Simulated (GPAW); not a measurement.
# ZrC (Fm-3m) in GPAW: notebook, part 2 of 2

GPAW 26.7.0. Earlier steps stand in the parts before.

## Step 5: Relaxation of cell and atoms, PBE, target pressure 20 GPa, at which the enthalpy is minimised

Contents of run.py:

```python
from ase import Atoms
from ase.filters import FrechetCellFilter
from ase.io import write
from ase.optimize import FIRE
from ase.units import GPa
from gpaw import GPAW, PW

atoms = Atoms(['Zr', 'C'],
              cell=[[0.0, 2.365, 2.365],
                    [2.365, 0.0, 2.365],
                    [2.365, 2.365, 0.0]],
              scaled_positions=[[0.5, 0.5, 0.5],
                                [0.0, 0.0, 0.0]],
              pbc=True)

calc = GPAW(mode=PW(800),
            xc='PBE',
            kpts={'size': (10, 10, 10), 'gamma': True},
            occupations={'name': 'fermi-dirac', 'width': 0.05},
            nbands=18,
            convergence={'density': 1e-05, 'forces': 0.0001},
            maxiter=150,
            txt='gpaw.txt')
atoms.calc = calc
opt = FIRE(FrechetCellFilter(atoms, scalar_pressure=20 * GPa), trajectory='relax.traj', logfile='-')
done = opt.run(fmax=0.05, steps=40)
calc.write('gs.gpw')
write('result.traj', atoms)
print('Converged:', done)
print('Cell:', atoms.cell.cellpar().round(4))
print('Volume:', round(atoms.get_volume(), 4))
print(atoms.get_scaled_positions().round(5))
```

Potentials or basis: GPAW PAW data sets (gpaw-data 1.2.1), pw.

Run with:

```console
$ OMP_NUM_THREADS=1 python run.py
```

gpaw.txt:

```text
__  _  _
 | _ |_)|_||  |
 |__||  | ||/\| - 26.7.0

Input parameters:
  mode=PW(ecut=800.0),
  convergence={'density': 1e-05, 'forces': 0.0001},
  kpts=MonkhorstPack(size=(10, 10, 10), gamma=True),
  maxiter=150,
  nbands=18,
  occupations=Occupations(name='fermi-dirac', width=0.05),
  xc=XC(name='PBE')

Diagonalizing LCAO Hamiltonian
Converting LCAO to pw mode

               Zr

       C

Atoms  # Å, Bohr magnetons
|   | symbol |        x |        y |        z |    initial magnetic moments |
|---|--------|----------|----------|----------|-----------------------------|
| 0 |     Zr | 2.365000 | 2.365000 | 2.365000 | ( 0.0000,  0.0000,  0.0000) |
| 1 |      C | 0.000000 | 0.000000 | 0.000000 | ( 0.0000,  0.0000,  0.0000) |

Unit cell  # Å
| periodic |        x |        y |        z |  lengths |    angles |
|----------|----------|----------|----------|----------|-----------|
|      yes | 0.000000 | 2.365000 | 2.365000 | 3.344615 | 60.000000 |
|      yes | 2.365000 | 0.000000 | 2.365000 | 3.344615 | 60.000000 |
|      yes | 2.365000 | 2.365000 | 0.000000 | 3.344615 | 60.000000 |
[... 238 lines left out ...]
No gap
No difference between direct/indirect transitions

Stress tensor  # eV/Ang^3
|        x |        y |        z |
|----------|----------|----------|
| 0.023978 | 0.000000 | 0.000000 |
| 0.000000 | 0.023978 | 0.000000 |
| 0.000000 | 0.000000 | 0.023978 |

Forces  # eV/Ang
|       x |        y |        z |
|---------|----------|----------|
| 0.00000 |  0.00000 |  0.00000 |  # Zr   0
| 0.00000 | -0.00000 | -0.00000 |  # C    1
[... 7 lines left out ...]
Atoms  # Å, Bohr magnetons
|   | symbol |        x |         y |         z |    initial magnetic moments |
|---|--------|----------|-----------|-----------|-----------------------------|
| 0 |     Zr | 2.341838 |  2.341838 |  2.341838 | ( 0.0000,  0.0000,  0.0000) |
| 1 |      C | 0.000000 | -0.000000 | -0.000000 | ( 0.0000,  0.0000,  0.0000) |

Unit cell  # Å
| periodic |         x |        y |         z |  lengths |    angles |
|----------|-----------|----------|-----------|----------|-----------|
|      yes | -0.000000 | 2.341838 |  2.341838 | 3.311858 | 60.000000 |
|      yes |  2.341838 | 0.000000 |  2.341838 | 3.311858 | 60.000000 |
|      yes |  2.341838 | 2.341838 | -0.000000 | 3.311858 | 60.000000 |

Number of symmetries: 48
Symmetry operations  # r_c * U_cc + t_c -> r_c
|    | kind |            matrix            |
|----|------|------------------------------|
|  0 |  σ   |  1, 0, 0,  1, 0,-1,  1,-1, 0 |
|  1 |  C2  |  1, 0, 0,  1,-1, 0,  1, 0,-1 |
|  2 |  E   |  1, 0, 0,  0, 1, 0,  0, 0, 1 |
|  3 |  σ   |  1, 0, 0,  0, 0, 1,  0, 1, 0 |
|  4 |  C4  |  1, 0,-1,  1, 0, 0,  1,-1, 0 |
|  5 |  S6  |  1, 0,-1,  1,-1, 0,  1, 0, 0 |
|  6 |  σ   |  1, 0,-1,  0, 1,-1,  0, 0,-1 |
|  7 |  C3  |  1, 0,-1,  0, 0,-1,  0, 1,-1 |
|  8 |  S6  |  1,-1, 0,  1, 0, 0,  1, 0,-1 |
[... 246 lines left out ...]
Atoms  # Å, Bohr magnetons
|   | symbol |        x |         y |         z |    initial magnetic moments |
|---|--------|----------|-----------|-----------|-----------------------------|
| 0 |     Zr | 2.302851 |  2.302851 |  2.302851 | ( 0.0000,  0.0000,  0.0000) |
| 1 |      C | 0.000000 | -0.000000 | -0.000000 | ( 0.0000,  0.0000,  0.0000) |

Unit cell  # Å
| periodic |         x |         y |         z |  lengths |    angles |
|----------|-----------|-----------|-----------|----------|-----------|
|      yes | -0.000000 |  2.302851 |  2.302851 | 3.256723 | 60.000000 |
|      yes |  2.302851 | -0.000000 |  2.302851 | 3.256723 | 60.000000 |
|      yes |  2.302851 |  2.302851 | -0.000000 | 3.256723 | 60.000000 |

Number of symmetries: 48
Symmetry operations  # r_c * U_cc + t_c -> r_c
|    | kind |            matrix            |
|----|------|------------------------------|
|  0 |  σ   |  1, 0, 0,  1, 0,-1,  1,-1, 0 |
[... 548 lines left out ...]
|  5 |  S6  |  1, 0,-1,  1,-1, 0,  1, 0, 0 |
|  6 |  σ   |  1, 0,-1,  0, 1,-1,  0, 0,-1 |
|  7 |  C3  |  1, 0,-1,  0, 0,-1,  0, 1,-1 |
|  8 |  S6  |  1,-1, 0,  1, 0, 0,  1, 0,-1 |
[... 225 lines left out ...]
Stress tensor  # eV/Ang^3
|         x |         y |         z |
|-----------|-----------|-----------|
| -0.199171 | -0.000000 | -0.000000 |
| -0.000000 | -0.199171 |  0.000000 |
| -0.000000 |  0.000000 | -0.199171 |

Forces  # eV/Ang
|        x |       y |       z |
|----------|---------|---------|
|  0.00000 | 0.00000 | 0.00000 |  # Zr   0
| -0.00000 | 0.00000 | 0.00000 |  # C    1

Interpolating wave functions to new cell

              Zr
[... 526 lines left out ...]
Stress tensor  # eV/Ang^3
|         x |         y |         z |
|-----------|-----------|-----------|
| -0.165400 | -0.000000 |  0.000000 |
| -0.000000 | -0.165400 |  0.000000 |
|  0.000000 |  0.000000 | -0.165400 |

Forces  # eV/Ang
|        x |        y |        z |
|----------|----------|----------|
| -0.00000 | -0.00000 |  0.00000 |  # Zr   0
|  0.00000 |  0.00000 | -0.00000 |  # C    1

Interpolating wave functions to new cell

              Zr
[... 545 lines left out ...]
Atoms  # Å, Bohr magnetons
|   | symbol |        x |         y |         z |    initial magnetic moments |
|---|--------|----------|-----------|-----------|-----------------------------|
| 0 |     Zr | 2.293388 |  2.293388 |  2.293388 | ( 0.0000,  0.0000,  0.0000) |
| 1 |      C | 0.000000 | -0.000000 | -0.000000 | ( 0.0000,  0.0000,  0.0000) |

Unit cell  # Å
| periodic |        x |         y |         z |  lengths |    angles |
|----------|----------|-----------|-----------|----------|-----------|
|      yes | 0.000000 |  2.293388 |  2.293388 | 3.243340 | 60.000000 |
|      yes | 2.293388 | -0.000000 |  2.293388 | 3.243340 | 60.000000 |
|      yes | 2.293388 |  2.293388 | -0.000000 | 3.243340 | 60.000000 |

Number of symmetries: 48
Symmetry operations  # r_c * U_cc + t_c -> r_c
|    | kind |            matrix            |
|----|------|------------------------------|
|  0 |  σ   |  1, 0, 0,  1, 0,-1,  1,-1, 0 |
|  1 |  C2  |  1, 0, 0,  1,-1, 0,  1, 0,-1 |
|  2 |  E   |  1, 0, 0,  0, 1, 0,  0, 0, 1 |
|  3 |  σ   |  1, 0, 0,  0, 0, 1,  0, 1, 0 |
|  4 |  C4  |  1, 0,-1,  1, 0, 0,  1,-1, 0 |
|  5 |  S6  |  1, 0,-1,  1,-1, 0,  1, 0, 0 |
|  6 |  σ   |  1, 0,-1,  0, 1,-1,  0, 0,-1 |
|  7 |  C3  |  1, 0,-1,  0, 0,-1,  0, 1,-1 |
|  8 |  S6  |  1,-1, 0,  1, 0, 0,  1, 0,-1 |
[... 222 lines left out ...]
Stress tensor  # eV/Ang^3
|         x |         y |         z |
|-----------|-----------|-----------|
| -0.120415 | -0.000000 | -0.000000 |
| -0.000000 | -0.120415 |  0.000000 |
| -0.000000 |  0.000000 | -0.120415 |

Forces  # eV/Ang
|       x |       y |        z |
|---------|---------|----------|
| 0.00000 | 0.00000 | -0.00000 |  # Zr   0
| 0.00000 | 0.00000 | -0.00000 |  # C    1

Interpolating wave functions to new cell

              Zr

       C

Atoms  # Å, Bohr magnetons
|   | symbol |        x |         y |         z |    initial magnetic moments |
|---|--------|----------|-----------|-----------|-----------------------------|
| 0 |     Zr | 2.293311 |  2.293311 |  2.293311 | ( 0.0000,  0.0000,  0.0000) |
| 1 |      C | 0.000000 | -0.000000 | -0.000000 | ( 0.0000,  0.0000,  0.0000) |

Unit cell  # Å
| periodic |        x |         y |         z |  lengths |    angles |
|----------|----------|-----------|-----------|----------|-----------|
|      yes | 0.000000 |  2.293311 |  2.293311 | 3.243231 | 60.000000 |
|      yes | 2.293311 | -0.000000 |  2.293311 | 3.243231 | 60.000000 |
|      yes | 2.293311 |  2.293311 | -0.000000 | 3.243231 | 60.000000 |

Number of symmetries: 48
Symmetry operations  # r_c * U_cc + t_c -> r_c
|    | kind |            matrix            |
|----|------|------------------------------|
|  0 |  σ   |  1, 0, 0,  1, 0,-1,  1,-1, 0 |
|  1 |  C2  |  1, 0, 0,  1,-1, 0,  1, 0,-1 |
|  2 |  E   |  1, 0, 0,  0, 1, 0,  0, 0, 1 |
|  3 |  σ   |  1, 0, 0,  0, 0, 1,  0, 1, 0 |
|  4 |  C4  |  1, 0,-1,  1, 0, 0,  1,-1, 0 |
|  5 |  S6  |  1, 0,-1,  1,-1, 0,  1, 0, 0 |
|  6 |  σ   |  1, 0,-1,  0, 1,-1,  0, 0,-1 |
|  7 |  C3  |  1, 0,-1,  0, 0,-1,  0, 1,-1 |
|  8 |  S6  |  1,-1, 0,  1, 0, 0,  1, 0,-1 |
[... 222 lines left out ...]
Stress tensor  # eV/Ang^3
|         x |         y |         z |
|-----------|-----------|-----------|
| -0.120605 | -0.000000 | -0.000000 |
| -0.000000 | -0.120605 | -0.000000 |
| -0.000000 | -0.000000 | -0.120605 |

Forces  # eV/Ang
|        x |        y |       z |
|----------|----------|---------|
| -0.00000 |  0.00000 | 0.00000 |  # Zr   0
|  0.00000 | -0.00000 | 0.00000 |  # C    1

Interpolating wave functions to new cell

              Zr
[... 251 lines left out ...]
Stress tensor  # eV/Ang^3
|         x |         y |         z |
|-----------|-----------|-----------|
| -0.120880 |  0.000000 |  0.000000 |
|  0.000000 | -0.120880 |  0.000000 |
|  0.000000 |  0.000000 | -0.120880 |

Forces  # eV/Ang
|       x |       y |        z |
|---------|---------|----------|
| 0.00000 | 0.00000 |  0.00000 |  # Zr   0
| 0.00000 | 0.00000 | -0.00000 |  # C    1

# Writing to gs.gpw (mode='')
```

What came out:

```
Free energy                                            : -18.2917 eV
Relaxed volume                                         : 12.06 Å³/atom
Relaxed cell                                           : a = 3.243 Å, b = 3.243 Å, c = 3.243 Å, α = 60.00°, β = 60.00°, γ = 60.00°
Space group after relaxing (to 0.05 Å)                 : Fm-3m (No. 225)
Energy change on relaxing (the enthalpy is what falls) : +51.6 meV/atom
Ionic steps                                            : 12
Pressure after relaxing                                : 19.4 GPa
Band gap on the k mesh                                 : none (metal or under the smearing width)
```

Step by step:
| step | energy change (eV) | largest force (eV/Å) | pressure (GPa) | volume (Å³) |
| --- | --- | --- | --- | --- |
| 1 | 0.0000 | 0.0000 | -3.84 | 26.46 |
| 2 | -0.0024 | 0.0000 | 2.67 | 25.69 |
| 3 | 0.0693 | 0.0000 | 15.70 | 24.42 |
| 4 | 0.2682 | 0.0000 | 33.14 | 23.11 |
| 5 | 0.2514 | 0.0000 | 31.91 | 23.19 |
| 6 | 0.2209 | 0.0000 | 29.61 | 23.35 |
| 7 | 0.1820 | 0.0000 | 26.50 | 23.57 |
| 8 | 0.1406 | 0.0000 | 22.94 | 23.84 |
| 9 | 0.1023 | 0.0000 | 19.28 | 24.13 |
| 10 | 0.1024 | 0.0000 | 19.29 | 24.12 |
| 11 | 0.1027 | 0.0000 | 19.32 | 24.12 |
| 12 | 0.1031 | 0.0000 | 19.37 | 24.12 |

Final structure:
```yaml
crystal:
  lattice:
    - [0.00000, 2.29320, 2.29320]
    - [2.29320, 0.00000, 2.29320]
    - [2.29320, 2.29320, 0.00000]
  atoms:
    - { symbol: Zr, position: [0.50000, 0.50000, 0.50000] }
    - { symbol: C, position: [0.00000, 0.00000, 0.00000] }
```

Caveat: the real-space grid changes only in steps as the cell moves.

## Step 6: The runs side by side

```tsv
task	level	cell	k mesh	cutoff (eV)	smearing	maxiter	ranks	optimizer	fmax	max steps	other keys	mesh quality	gap on the mesh (eV)	pressure (GPa)
single point	PBE	as given	8 × 8 × 8	900	fermi-dirac 0.05 eV	75	-	-	-	-	several, not listed	not flagged	none	-3.8
single point	B3LYP	as given	4 × 4 × 4	600	fermi-dirac 0.05 eV	60	4	-	-	-	-	coarse	none	-
single point	PBE	as given	10 × 10 × 10	800	gaussian 0.011 eV	150	-	-	-	-	-	not flagged	none	-3.9
relaxation of cell and atoms	PBE	relaxed to 20 GPa	10 × 10 × 10	800	fermi-dirac 0.05 eV	150	-	FIRE	0.05 eV/Å	40	-	not flagged	none	19.4
```

Alike in all rows: potentials or basis GPAW PAW data sets (gpaw-data 1.2.1), pw; no spin polarisation.

Caveats: some runs use coarse meshes; exact exchange converges slowly with the k mesh, and this mesh is small (some runs); the PAW data sets were made with another functional, which shifts forces and pressure a little (some runs); the real-space grid changes only in steps as the cell moves (some runs).

Total energies depend on the potentials used, so only differences within one code and one set of settings carry meaning.
